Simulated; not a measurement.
A relaxation computed with an electronic-structure code, from input to last step.

```yaml
crystal:
  lattice:
    - [3.8652046444, 0.0, 0.0]
    - [-1.9326023222, 3.3473654129, 0.0]
    - [0.0, 0.0, 5.0672412516]
  atoms:
    - { symbol: Fe, position: [0.0, 0.0, 0.0], spin: 2.49 }
    - { symbol: Fe, position: [0.0, 0.0, 0.5], spin: 2.49 }
    - { symbol: Se, position: [0.3333333333, 0.6666666667, 0.25] }
    - { symbol: Se, position: [0.6666666667, 0.3333333333, 0.75] }
basis:
  ecutwfc: 420
kpoints:
  mp_grid: { grid: [15, 15, 8] }
hamiltonian:
  xc: pbe
scf:
  occupations: { method: gaussian, width: 0.1 }
output:
  forces: true
  stress: true
  eigenvalues: true
  populations: true
magnetization:
  spin_polarized: true
relax:
  adjacent_minimum: "off"
  f_tol: 0.01
  max_steps: 30
  cell: { stress_tol: 0.1, fix: [volume] }
```

```bash
dft run input.yaml --threads 1 --pin off --max-ram 2560MiB --backend cpu --events-out ev --progress --plain --runs-dir out
```

Level of theory: DFT PBE, scalar-relativistic, plane waves, PAW.

The volume is held at 1.03 times that of the relaxed cell.

Of 3 frames 3 are shown, positions in Å and forces in eV/Å; the SCF threshold varies from step to step. Steps run on the plane waves of an earlier cell, with a Pulay correction in the pressure. The basis is chosen afresh for the last frame, the zero of the energies, and at times for earlier ones too; energy and pressure step there, also at an unchanged geometry.

```xyz
4
Lattice="3.8652 0.0000 0.0000 -1.9326 3.3474 0.0000 0.0000 0.0000 5.0672" Properties=species:S:1:pos:R:3:forces:R:3 pbc="T T T" step=1 free_energy_over_end_meV_per_atom=0.01 pressure_GPa=-1.94
Fe    0.0000    0.0000    0.0000    0.0000    0.0000    0.0000
Fe    0.0000    0.0000    2.5336    0.0000    0.0000    0.0000
Se    0.0000    2.2316    1.2668    0.0000    0.0000    0.0000
Se    1.9326    1.1158    3.8004    0.0000    0.0000    0.0000
4
Lattice="3.8664 0.0000 0.0000 -1.9332 3.3484 0.0000 0.0000 0.0000 5.0640" Properties=species:S:1:pos:R:3:forces:R:3 pbc="T T T" step=2 free_energy_over_end_meV_per_atom=0.00 pressure_GPa=-1.93
Fe    0.0000    0.0000    0.0000    0.0000    0.0000    0.0000
Fe    0.0000    0.0000    2.5320    0.0000    0.0000    0.0000
Se    0.0000    2.2323    1.2660    0.0000    0.0000    0.0000
Se    1.9332    1.1161    3.7980    0.0000    0.0000    0.0000
4
Lattice="3.8664 0.0000 0.0000 -1.9332 3.3484 0.0000 0.0000 0.0000 5.0640" Properties=species:S:1:pos:R:3:forces:R:3 pbc="T T T" step=3 free_energy_over_end_meV_per_atom=0.00 pressure_GPa=-1.93
Fe    0.0000    0.0000    0.0000    0.0000    0.0000    0.0000
Fe    0.0000    0.0000    2.5320    0.0000    0.0000    0.0000
Se    0.0000    2.2323    1.2660    0.0000    0.0000    0.0000
Se    1.9332    1.1161    3.7980    0.0000    0.0000    0.0000
```

The run took 2.4 min on 1 thread of Arm Neoverse V1, on a shared host, peak memory 0.77 GiB.

Moments started parallel, and an antiferromagnetic order may lie lower.